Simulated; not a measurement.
The system is BiBrO.

```
CELL_PARAMETERS angstrom
3.91600 0.00000 0.00000
0.00000 3.91600 0.00000
0.00000 0.00000 8.07700
ATOMIC_POSITIONS crystal
Bi 0.50000 0.00000 0.84600
Bi 0.00000 0.50000 0.15400
Br 0.50000 0.00000 0.34700
Br 0.00000 0.50000 0.65300
O 0.50000 0.50000 0.00000
O 0.00000 0.00000 0.00000
```

```yaml
Program: an electronic-structure code
Task: relaxation of cell and atoms
Functional: PBEsol
Dispersion: D4
Potentials_or_basis: built-in PAW
Cutoff: "420 eV (not typed: the program's choice for these potentials)"
k_mesh: 7 × 7 × 4
Occupations: fermi-dirac, width 0.05 eV
Spin: no spin polarisation
```

At the start: volume 20.64 Å³/atom.

Where does the relaxation end?

It ends after 9 steps and the volume is 19.88 Å³/atom (-3.7 %); space group P4/nmm (No. 129, to 0.05 Å).

Step by step:
```csv
step,energy change (eV),largest force (eV/Å),volume (Å³)
1,0.0000,0.1544,123.86
2,-0.0102,0.2984,119.34
3,-0.0235,0.0692,120.65
4,-0.0251,0.0084,120.43
5,-0.0273,0.0061,119.62
6,-0.0273,0.0056,119.60
7,-0.0221,0.0057,119.60
8,-0.0227,0.0026,119.26
9,-0.0222,0.0028,119.26
```

Final structure:
```xyz
6
Lattice="3.9007 0.0000 0.0000 0.0000 3.9007 0.0000 0.0000 0.0000 7.8379" Properties=species:S:1:pos:R:3 pbc="T T T"
Bi    1.9503    0.0000    6.5881
Bi    0.0000    1.9503    1.2498
Br    1.9503    0.0000    2.7496
Br    0.0000    1.9503    5.0883
O     1.9503    1.9503    0.0000
O     0.0000    0.0000    0.0000
```

Caveat: the plane-wave basis is chosen anew once the cell has moved, so the energies of steps on either side of that aren't comparable; the PAW data sets come from PBE, with cores solved anew for the run's functional, which leaves a small shift of forces and pressure.

The PBEsol+D4 cell relaxation behind this (6 atoms in its input) needed 12 s of wall time on 2 threads of AMD EPYC 9R45 (Zen 5), with a peak memory of 0.52 GiB. Command: `dft run input.yaml --threads 2 --pin off --max-ram 5632MiB --backend cpu --events-out ev --progress --plain --runs-dir out`. The host was shared with other jobs. The program was a development build.
